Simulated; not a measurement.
# YbAs (Fm-3m): equation of state

How stiff is YbAs in PBE, and what volume does it want? The cell is scaled to several volumes.

Program: an electronic-structure code. These are calculated values, not measurements. Logs are shortened: lines on timing, memory, paths and dates and some standing lists are left out, and cuts for length are marked.

## Step 1: Starting point

Symmetry: Fm-3m, No. 225, cubic system. The conventional cell has a = 5.698 Å, b = 5.698 Å, c = 5.698 Å, α = 90.00°, β = 90.00°, γ = 90.00°. Yb (site symmetry m-3m) has 6 As at 2.85 Å as nearest neighbours. As (site symmetry m-3m) has 6 Yb at 2.85 Å as nearest neighbours.

## Step 2: Single point, PBE, collinear spin, ferromagnetic start, 21.74 Å³/atom (volume scaled by 0.94)

File input.yaml:

```yaml
crystal:
  lattice:
    - [0.0, 2.7908408237, 2.7908408237]
    - [2.7908408237, 0.0, 2.7908408237]
    - [2.7908408237, 2.7908408237, 0.0]
  atoms:
    - { symbol: Yb, position: [0.0, 0.0, 0.0], spin: 1.0 }
    - { symbol: As, position: [0.5, 0.5, 0.5] }
hamiltonian:
  xc: pbe
  pseudopotentials: { kind: paw }
magnetization:
  spin_polarized: true
kpoints:
  mp_grid: { grid: [8, 8, 8] }
scf:
  occupations: { method: fermi_dirac, width: 0.05 }
output:
  forces: true
  stress: true
  eigenvalues: true
  write_density: true
  write_potential: true
  elf: true
  volumetric_format: npy
```

Potentials or basis: built-in PAW.

On the command line:

```
> dft run input.yaml --threads 2 --pin off --max-ram 5120MiB --backend cpu --events-out ev --progress --plain --runs-dir out
```

The program printed:

```text
Warning: where an SCF of this run starts from atoms to list the orders of its open shells, Yb (site 0, from 0) starts with 0.44 μB on its 4f shell and 0.44 μB on its 5d shell, in the place of the 1.00 μB that the deck gives it: its open shells can hold no more by Hund's first rule. To start from spheres of the given moment, type scf.initial_density.shell_occupations: []
Warning: RAYON_NUM_THREADS=2 ignored (pool sized by the plan → 2); use --threads N
Engine: dft, aarch64-unknown-linux-gnu
Pseudopotentials: kind: paw
Pseudopotential: Yb, paw, valence charge 24, recommended cutoff 420 eV (normal), Yb.paw
Pseudopotential: As, paw, valence charge 15, recommended cutoff 420 eV (normal), As.paw
Functional definition: PBE
  parameter kappa = 0.804
  parameter beta = 0.06672455060314922
  exchange = pbe_x(kappa = kappa, mu = beta*pi^2/3)
  correlation = pbe_c(beta = beta)
Crystal: 2 atoms, lattice volume = 43.475 Å³
Basis set: ecut = 420 eV, 869 PW (Γ), exchange–correlation on 54×54×54 points (8 copies of the dense FFT grid, shifted against one another)
Bands: 24, of which v1, the nominal top of the filled ones, is band 20 counted from 1 (19 counted from 0)
Symmetry: 48 space group operations
Space group: Fm-3m (ITA 225), of the structure as read, at distance tolerance 3.5e-5 Å
Magnetic group: BNS 225.116 (UNI 1618), of the structure as read, at distance tolerance 3.5e-5 Å
k-points: 29 of 512
Non-local potential: Yb, projectors of the file, l = 0: 3, l = 1: 2, l = 2: 2, l = 3: 3
Non-local potential: As, projectors of the file, l = 0: 2, l = 1: 2, l = 2: 3, l = 3: 1
PAW form: soft (Blöchl's): semilocal exchange-correlation on the pseudo side does not see the compensation charge
PAW one-centre angular grid: Yb, 590 points (default); XC on 64 Gauss nodes
PAW one-centre angular grid: As, 590 points (default); XC on 64 Gauss nodes
Initial density: superposition of atomic densities (chi_scale 0.1, normalization cell)
Starting moments: Σ|m| = 1 μB on 1 of 2 sites
Initial wavefunctions: pseudopotential atomic-orbital guess
Functional: x = pbe(κ = 0.804, μ = 0.2195149727645171), c = pbe(β = 0.06672455060314922)
iter 1 solved again at ethr=2.68e-3 eV; its pass at ethr=3.10e-3 eV (dr2=1.05e0 eV) is discarded
SCF iter   1: F=—  HF=-18653.366436 eV  |F-HF|=—  |Δ(HF+E_count)|=         —  Δρ=4.26e-2 (↑4.26e-2 ↓1.51e-2)  dr2=1.05e0  dr2_m=1.85e-1  M=0.231 μB ∫|m|=0.232 μB  β_m=0.30  ethr=2.68e-3  ⟨swp⟩=1.0  Hψ=7736  notcnv=0
Mixer restart at iter 1: flushing history
preconditioner: auto → Kerker (q_TF=auto, 2.679 Å⁻¹)  [metal: Δε(μ)=0.004 eV  Ē_g=11.211 eV  σ=0.050 eV  W_gap=0.02  n_scr=14 (ndim 8)  ℏωp=29.3 eV  f_vac=0.000  D(μ)=3.03/eV (n_scr^D=26)]
spin=Collinear: Kerker preconditioning applied to the charge; magnetization (m = ρ↑ − ρ↓) channel mixes plain (no charge-response kernel on spin).
SCF iter   2: F=—  HF=-18653.368117 eV  |F-HF|=—  |Δ(HF+E_count)|=   1.68e-3  Δρ=2.52e-2 (↑2.52e-2 ↓1.45e-2)  dr2=3.66e-1  dr2_m=1.07e-1  M=0.202 μB ∫|m|=0.203 μB  β_m=0.43  ethr=2.68e-3  ⟨swp⟩=3.0  Hψ=2302  notcnv=0
SCF iter   3: F=—  HF=-18653.331786 eV  |F-HF|=—  |Δ(HF+E_count)|=   3.63e-2  Δρ=1.91e-2 (↑1.91e-2 ↓7.40e-3)  dr2=2.99e-1  dr2_m=2.81e-2  M=0.172 μB ∫|m|=0.172 μB  β_m=0.47  ethr=9.38e-4  ⟨swp⟩=2.7  Hψ=2982  notcnv=0  defer=3
SCF iter   4: F=—  HF=-18653.298943 eV  |F-HF|=—  |Δ(HF+E_count)|=   3.28e-2  Δρ=2.93e-3 (↑2.93e-3 ↓2.70e-3)  dr2=1.39e-2  dr2_m=8.28e-4  M=0.094 μB ∫|m|=0.095 μB  β_m=0.59  ethr=7.67e-4  ⟨swp⟩=3.1  Hψ=2702  notcnv=0  defer=2
SCF iter   5: F=—  HF=-18653.298427 eV  |F-HF|=—  |Δ(HF+E_count)|=   5.16e-4  Δρ=2.79e-3 (↑1.23e-3 ↓2.79e-3)  dr2=2.82e-3  dr2_m=3.37e-4  M=0.066 μB ∫|m|=0.067 μB  β_m=0.80  ethr=3.57e-5  ⟨swp⟩=2.4  Hψ=3319  notcnv=0  defer=2
SCF iter   6: F=—  HF=-18653.303249 eV  |F-HF|=—  |Δ(HF+E_count)|=   4.82e-3  Δρ=2.07e-3 (↑9.55e-4 ↓2.07e-3)  dr2=6.80e-4  dr2_m=8.89e-4  M=0.050 μB ∫|m|=0.050 μB  β_m=0.90  ethr=7.23e-6  ⟨swp⟩=2.0  Hψ=2540  notcnv=0  defer=2
SCF iter   7: F=—  HF=-18653.303896 eV  |F-HF|=—  |Δ(HF+E_count)|=   6.47e-4  Δρ=1.38e-3 (↑1.06e-3 ↓1.38e-3)  dr2=1.11e-4  dr2_m=5.85e-4  M=0.035 μB ∫|m|=0.035 μB  β_m=0.95  ethr=1.74e-6  ⟨swp⟩=2.0  Hψ=2510  notcnv=0  defer=2
SCF iter   8: F=—  HF=-18653.303923 eV  |F-HF|=—  |Δ(HF+E_count)|=   2.71e-5  Δρ=3.99e-4 (↑3.99e-4 ↓2.26e-4)  dr2=1.38e-4  dr2_m=5.41e-6  M=0.005 μB ∫|m|=0.005 μB  β_m=0.86  ethr=2.85e-7  ⟨swp⟩=3.0  Hψ=3550  notcnv=0  defer=2
SCF iter   9: F=—  HF=-18653.303899 eV  |F-HF|=—  |Δ(HF+E_count)|=   2.45e-5  Δρ=3.69e-4 (↑3.69e-4 ↓8.47e-5)  dr2=6.97e-5  dr2_m=1.04e-5  M=0.006 μB ∫|m|=0.006 μB  β_m=0.87  ethr=2.85e-7  ⟨swp⟩=2.9  Hψ=2799  notcnv=0  defer=2
SCF iter  10: F=—  HF=-18653.303928 eV  |F-HF|=—  |Δ(HF+E_count)|=   2.90e-5  Δρ=1.25e-4 (↑1.25e-4 ↓5.14e-5)  dr2=5.27e-6  dr2_m=2.70e-6  M=0.002 μB ∫|m|=0.002 μB  β_m=0.93  ethr=1.79e-7  ⟨swp⟩=2.3  Hψ=2540  notcnv=0  defer=2
SCF iter  11: F=—  HF=-18653.303932 eV  |F-HF|=—  |Δ(HF+E_count)|=   3.84e-6  Δρ=4.44e-5 (↑4.44e-5 ↓2.77e-5)  dr2=2.89e-6  dr2_m=3.95e-8  M=0.001 μB ∫|m|=0.001 μB  β_m=0.97  ethr=1.35e-8  ⟨swp⟩=2.2  Hψ=2557  notcnv=0  defer=2
SCF iter  12: F=—  HF=-18653.303931 eV  |F-HF|=—  |Δ(HF+E_count)|=   1.20e-6  Δρ=3.10e-5 (↑2.20e-5 ↓3.10e-5)  dr2=1.07e-6  dr2_m=8.70e-9  M=0.000 μB ∫|m|=0.000 μB  β_m=0.97  ethr=7.40e-9  ⟨swp⟩=2.8  Hψ=2683  notcnv=0  defer=2
SCF iter  13: F=—  HF=-18653.303932 eV  |F-HF|=—  |Δ(HF+E_count)|=   1.56e-6  Δρ=5.87e-6 (↑5.31e-6 ↓5.87e-6)  dr2=5.54e-8  dr2_m=1.00e-10  M=-0.000 μB ∫|m|=0.000 μB  β_m=0.99  ethr=2.73e-9  ⟨swp⟩=2.3  Hψ=2613  notcnv=0  defer=2
SCF iter  14: F=-18653.303932 eV  HF=-18653.303932 eV  |F-HF|=8.45e-8  |Δ(HF+E_count)|=   1.18e-7  Δρ=6.32e-6 (↑6.32e-6 ↓5.78e-6)  dr2=6.06e-8  dr2_m=3.53e-11  M=-0.000 μB ∫|m|=0.000 μB  ethr=1.42e-10  ⟨swp⟩=7.0  Hψ=10700  notcnv=0
SCF 1 converged in 14 iterations: F = -18653.303932 eV  dr2 = 6.06e-8
WARN: the starting moments were not kept: the SCF closed with an absolute magnetisation of 3.5e-5 μB, where they sum to 1 μB in size (1 site). That is at most 0.1 of that sum. Measured as dr2_m measures the in/out step, that magnetisation stands 2.3e-9 eV from none, at or under the dr2_threshold of 1.0e-7 eV: it is no larger than a step whose dr2_m would equal this threshold. The system may hold no moment; this SCF shows only that its start led to no more than that. To try another start: raise the starting moments (crystal.atoms[].spin, magnetization.per_species, magnetization.initial_magnetization, or on a non-collinear deck that types none of these the spinor_matrix: blocks that start its atoms; where the total moment is fixed, keep their sum and leave initial_magnetization as it is; typed ones take the place of any that the run laid by itself, positive ones on a crystal's lanthanoids without a Hubbard term where scf.initial_density.shell_occupations: [] is typed) or, if the notice of its spin-set hold's release reads "site moments contracting" or "site moments show no strong build", lengthen the hold (scf.mixing.spin_hold: { on: { confirm: 4 } }). Each may lead to a state that holds a moment. A second SCF, from the converged charge density, with the starting moments and any scf.initial_density.shell_occupations laid on it anew, would have followed, and was not run: the deck does not ask for one (magnetization.retry_lost_moments is false, the default). To let it run, set magnetization.retry_lost_moments: true and run the deck again, where that key's refused combinations let it; where memory then withholds it, that run's warning says so.
SCF converged after 14 iterations
Magnetization: -0.0000 μB (19.5000 up, 19.5000 down)
Absolute magnetization: 0.0000 μB (∫|ρ↑−ρ↓|, with the PAW one-centre terms)
Spin contamination: 0.0000 ħ² per cell (⟨S²⟩ above its minimum at these occupations)
Per-site moments (μB) at R_I (Å): [(-3.2284557390535506e-5, 1.1512218397762501), (-1.6879164934760344e-6, 1.1512218397762501)]
Free energy (F): -18653.303932 eV
Harris-Foulkes:  -18653.303932 eV  (|F-HF|=8.45e-8)
Internal energy: -18653.274360 eV  (E = F + TS)
E sigma→0 (E₀):  -18653.289146 eV
Entropy (-TS):   -0.029572 eV (-14.786 meV/atom)
Fermi energy:    13.353466 eV
--- Per-component energies (eV) ---
  E_band       = -96.157952
  E_kinetic    = 472.209738
  E_local      = -7111.368423  (includes V_loc(G=0)·N_el)
  E_nonlocal   = -143.750162
  E_hartree    = 3304.686903
  E_xc         = -249.671132
  E_vxc        = -292.093843  (∫ρ·V_xc dr)
  E_paw        = -9176.181716  (= ΣΔE_a)
  E_vpaw       = 369.492238  (= ΣTr[D̂ρ^β])
  E_aug_tail   = 0.000010  (compensation charges beyond the density's cutoff)
  E_ewald      = -5749.199576
  E_smearing   = -0.029572  (= −TS)
  E_closure    = -0.000000  (closes the sum)
  Σ components = -18653.303932   (vs F -18653.303932, Δ=0.00e0)
--- Forces (eV/Å), atoms counted from 1 ---
  atom   1  Yb    -0.00000000    -0.00000000     0.00000000
  atom   2  As     0.00000000    -0.00000000     0.00000000
  max |Σ_I F_I| component: 2.07e-30 eV/Å
--- Stress (GPa, compression-positive) ---
        8.718819      -0.000000      -0.000000
       -0.000000       8.718819      -0.000000
        0.000000       0.000000       8.718819
  P = ⅓ Tr σ = 8.7188 GPa (87.188 kbar)
--- Band table (eV; the first three rows and the last of 58) ---
  k-point 0 ↑: bands = ["-37.5976", "-20.7734", "-20.7734", "-20.7562", "-20.7562", "-20.7562", "-9.7635", "-9.7635", "-9.7635", "2.2897", "12.5929", "12.5929", "12.5929", "12.9723", "13.0241", "13.0241", "13.0241", "15.0793", "15.0793", "15.0793", "16.1720", "16.1720", "16.1720", "17.2831"]
  k-point 1 ↑: bands = ["-37.5965", "-20.7736", "-20.7736", "-20.7561", "-20.7560", "-20.7560", "-9.8024", "-9.7654", "-9.7654", "2.5064", "12.3469", "12.5655", "12.5655", "12.9748", "13.0104", "13.0104", "13.0245", "13.8274", "14.2945", "14.2945", "16.5535", "16.5593", "16.5593", "18.3349"]
  k-point 2 ↑: bands = ["-37.5938", "-20.7742", "-20.7742", "-20.7560", "-20.7556", "-20.7556", "-9.8939", "-9.7700", "-9.7700", "3.0885", "11.0969", "12.4410", "12.4410", "12.9698", "12.9822", "12.9822", "13.0256", "13.1214", "13.4143", "13.4143", "16.8392", "17.3825", "17.3825", "20.2992"]
  k-point 28 ↓: bands = ["-37.5879", "-20.7740", "-20.7721", "-20.7554", "-20.7554", "-20.7538", "-9.9047", "-9.9047", "-9.8490", "3.9114", "11.3164", "11.4309", "11.4309", "12.9339", "12.9339", "12.9676", "12.9697", "12.9697", "13.0567", "13.1251", "17.7777", "17.7777", "18.4759", "20.5250"]
```

It took 4.7 s on 2 threads of Arm Neoverse V1, shared host; peak memory 0.39 GiB.

Results:

```yaml
Free_energy: -18653.3039 eV
Pressure: 8.7 GPa
Band_gap_on_the_k_mesh: none (metal or under the smearing width)
Net_moment: 0.00 μB per cell
Absolute_moment: 0.00 μB per cell
```

Caveat: spin-orbit coupling is left out, which moves the levels of the heavy elements; without U or exact exchange the f levels are misplaced, which can close gaps and shift moments and volumes; the starting moments weren't kept.

## Step 3: Single point, PBE, collinear spin, ferromagnetic start, 22.20 Å³/atom (volume scaled by 0.96)

input.yaml: that of step 2 with these lines changed.

```diff
@@ -2,5 +2,5 @@
   lattice:
-    - [0.0, 2.7908408237, 2.7908408237]
-    - [2.7908408237, 0.0, 2.7908408237]
-    - [2.7908408237, 2.7908408237, 0.0]
+    - [0.0, 2.8104952799, 2.8104952799]
+    - [2.8104952799, 0.0, 2.8104952799]
+    - [2.8104952799, 2.8104952799, 0.0]
   atoms:
```

Potentials or basis: built-in PAW.

On the command line:

```
> dft run input.yaml --threads 2 --pin off --max-ram 5120MiB --backend cpu --events-out ev --progress --plain --runs-dir out
```

It took 4.8 s on 2 threads of Arm Neoverse V1, shared host; peak memory 0.39 GiB.

Results (log left out):

* Free energy: -18653.3488 eV
* Pressure: 6.9 GPa
* Band gap on the k mesh: none (metal or under the smearing width)
* Net moment: 0.00 μB per cell
* Absolute moment: 0.00 μB per cell

Caveat: spin-orbit coupling is left out, which moves the levels of the heavy elements; without U or exact exchange the f levels are misplaced, which can close gaps and shift moments and volumes; the starting moments weren't kept.

## Step 4: Single point, PBE, collinear spin, ferromagnetic start, 22.66 Å³/atom (volume scaled by 0.98)

input.yaml: that of step 3 with these lines changed.

```diff
@@ -2,5 +2,5 @@
   lattice:
-    - [0.0, 2.8104952799, 2.8104952799]
-    - [2.8104952799, 0.0, 2.8104952799]
-    - [2.8104952799, 2.8104952799, 0.0]
+    - [0.0, 2.8298786185, 2.8298786185]
+    - [2.8298786185, 0.0, 2.8298786185]
+    - [2.8298786185, 2.8298786185, 0.0]
   atoms:
```

On the command line:

```
> dft run input.yaml --threads 2 --pin off --max-ram 5120MiB --backend cpu --events-out ev --progress --plain --runs-dir out
```

Run time: 4.8 s. Hardware: 2 threads of Arm Neoverse V1, shared host; peak memory 0.39 GiB.

The run converged. Its results:

```yaml
Free_energy: -18653.3835 eV
Pressure: 5.2 GPa
Band_gap_on_the_k_mesh: none (metal or under the smearing width)
Net_moment: 0.00 μB per cell
Absolute_moment: 0.00 μB per cell
```

Caveat: spin-orbit coupling is left out, which moves the levels of the heavy elements; without U or exact exchange the f levels are misplaced, which can close gaps and shift moments and volumes; the starting moments weren't kept.

(Part 1 of 2 ends here.)
